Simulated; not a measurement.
**ZrSe2: Zr-91 nuclear quadrupole resonance**

Cell: a computed structure from the Materials Project (it need not be an observed phase), taken as it stands.

```yaml
crystal:
  lattice:
    - [3.81115, 0.00000, 0.00000]
    - [-1.90558, 3.30055, 0.00000]
    - [0.00000, 0.00000, 6.39991]
  atoms:
    - { symbol: Zr, position: [0.00000, 0.00000, 0.00000] }
    - { symbol: Se, position: [0.66667, 0.33333, 0.75588] }
    - { symbol: Se, position: [0.33333, 0.66667, 0.24412] }
```

Atoms are numbered from 1 in the order listed; like atoms form one site, named after its first atom.

All values are calculated (DFT, PBE, plane waves and PAW, scalar-relativistic, 420 eV cutoff, Γ-centred 10×10×5 k-points, Fermi–Dirac smearing 0.01 eV), not measured.

Zr-91: I = 5/2, Q = -176.0 mb (year-2017 value). Static lattice, zero field.

(1) The simulated lines lie at 1.47, 2.93 MHz. What are |C_Q|, η and |V_zz| at Zr?

## Answers

(1) For I = 5/2 and η = 0 the lines are 3|C_Q|/20 and twice that; η pulls their ratio below 2. Here |C_Q| = 9.78 MHz, η = 0.00 and |V_zz| = 2.30 × 10²¹ V/m². The calculation gives V_zz negative; the lines don't show the sign. The site has 6 Se at 2.70 Å.

An axis of threefold or higher order runs through Zr, so V_zz lies along it and η is zero.

Without spin–orbit coupling (the program notes it for Zr) the gradients can shift by some per cent, and by up to a factor of two, as the program warns. With a gap of 0.5 eV on this mesh, the gradients can still move by some per cent as the k-mesh gets denser.

Hardware: 1 thread of Arm Neoverse V2 (aarch64; 8 cores open to the job, memory cap 3.0 GiB, no GPU), a shared host with a load of 0.3 a core. Wall time 9.7 s, CPU time 9.7 s, peak memory 0.46 GiB.
